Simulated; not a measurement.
Runs of the program on ScGe. The structure is orthorhombic, space group Cmcm (No. 63). Conventional cell: a = 4.010 Å, b = 10.102 Å, c = 3.775 Å, α = 90.00°, β = 90.00°, γ = 90.00°. Ge (site symmetry m2m) has 2 Ge at 2.61 Å and 5 Sc at 2.76 to 2.80 Å as nearest neighbours. Sc (site symmetry m2m) is surrounded by 7 Ge at 2.76 to 3.04 Å. The cell comes from a database or a generator and needn't be the stable form of this composition.

```csv
level,gap on the mesh (eV),pressure (GPa),relaxed volume (Å³/atom)
BLYP,none,0.0,20.15
PBEsol,none,0.0,18.57
RPBE,none,0.0,(b)
revPBE,none,0.0,19.70
LDA,none,0.0,(a)
```

Alike in all rows: task relaxation of cell and atoms; potentials or basis built-in PAW; no spin polarisation; cell relaxed; k mesh 5 × 5 × 5; cutoff (eV) 420; smearing fermi-dirac 0.05 eV.

Question: Fill in the values left out.

Answer: (a) 17.99; (b) 19.85.

Caveats: the plane-wave basis is chosen anew once the cell has moved, so the energies of steps on either side of that aren't comparable; the PAW data sets come from PBE, with cores solved anew for the run's functional, which leaves a small shift of forces and pressure.

A k mesh can miss the band edges, and the runs leave out spin-orbit coupling on Ge.

A gap of «none» marks a metal or a gap under the smearing width.

Runs at the PBE level aren't shown here.

Wall times with 4 atoms in the input: revPBE cell relaxation, 9.6 s; RPBE cell relaxation, 9.9 s; PBEsol cell relaxation, 13 s; LDA cell relaxation, 13 s; BLYP cell relaxation, 15 s. They ran on 2 threads of Arm Neoverse V2. Each time covers all that its run computed. The hosts were shared, so the times are rough. The program was a development build.
